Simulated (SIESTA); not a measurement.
The system is SnS.

```
Sn S
1.0
     0.00000    2.90000    2.90000
     2.90000    0.00000    2.90000
     2.90000    2.90000    0.00000
Sn S
1 1
Direct
  0.50000 0.50000 0.50000
  0.00000 0.00000 0.00000
```

Measurements of this composition are mostly on another form, of space group No. 62.

Base run:

* Program: SIESTA 5.4.2
* Functional: BLYP
* Potentials or basis: PseudoDojo 0.4 standard (PBE files)
* Basis: DZP (energy shift 0.003 Ry; two zetas on semicore shells)
* Grid cutoff: 500 Ry
* Energy shift: 0.003 Ry
* k mesh: 8 × 8 × 8
* Occupations: fermi-dirac, width 0.05 eV
* Spin: no spin polarisation

Its results: pressure 6.6 GPa.

**Question.** After a change of settings the same cell gave: pressure 0.3 GPa. Which change was it?
A. functional from BLYP to vdW-DF-cx
B. functional from BLYP to LDA; potentials or basis from PseudoDojo 0.4 standard (PBE files) to PseudoDojo 0.4 standard (LDA files)
C. functional from BLYP to PBEsol; potentials or basis from PseudoDojo 0.4 standard (PBE files) to PseudoDojo 0.4 standard (PBEsol files)

**Answer.** A.

Caveats: the potentials were made for another functional, which shifts forces and pressure; the basis of atomic orbitals isn't converged, which shifts pressures, moduli and gaps.

Run times: 5 timed runs behind this (inputs of 2 atoms) took 23 to 37 s of wall time each (median 30 s), on one thread of Arm Neoverse V1 or Arm Neoverse V2. Of these: BLYP band structure, 23 s; LDA band structure, 30 s; PBEsol band structure, 30 s; vdW-DF-cx band structure, 37 s. Each time covers all that its run computed. The hosts were shared, so the times are rough.
